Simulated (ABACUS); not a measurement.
# Sn2Pt: equation of state with PBEsol

The system is Sn2Pt.

```xyz
3
Lattice="0.0000 3.2125 3.2125 3.2125 0.0000 3.2125 3.2125 3.2125 0.0000" Properties=species:S:1:pos:R:3 pbc="T T T"
Pt    0.0000    0.0000    0.0000
Sn    4.8187    4.8187    4.8187
Sn    1.6062    1.6062    1.6062
```

```
Program             : ABACUS 3.10.1
Task                : equation of state
Functional          : PBEsol
Potentials or basis : PseudoDojo NC SR 0.4.1 PBEsol standard
Cutoff              : 1143 eV
Density cutoff      : 4572 eV
Basis               : plane waves
k mesh              : 7 × 7 × 7
Occupations         : fermi-dirac, width 0.05 eV
Spin                : no spin polarisation
```

| Property | Result |
| --- | --- |
| Equilibrium volume | 22.49 Å³/atom |
| Bulk modulus | 110 GPa |
| Pressure derivative of the bulk modulus | 4.9 |

Energy against volume, from the lowest point:
```
volume (Å³/atom)  energy (meV/atom)
          20.776              52.70
          21.218              27.90
          21.660              11.42
          22.102               2.38
          22.544               0.00
          22.986               3.52
          23.428              12.27
```

All runs of the series together: 4.5 min on 4 threads of AMD EPYC 7R43 64-Core Processor (Zen 3), with other jobs on the host.

Spin-orbit coupling is left out, which matters for the levels of Pt. Zero-point motion and thermal expansion aren't in these numbers.
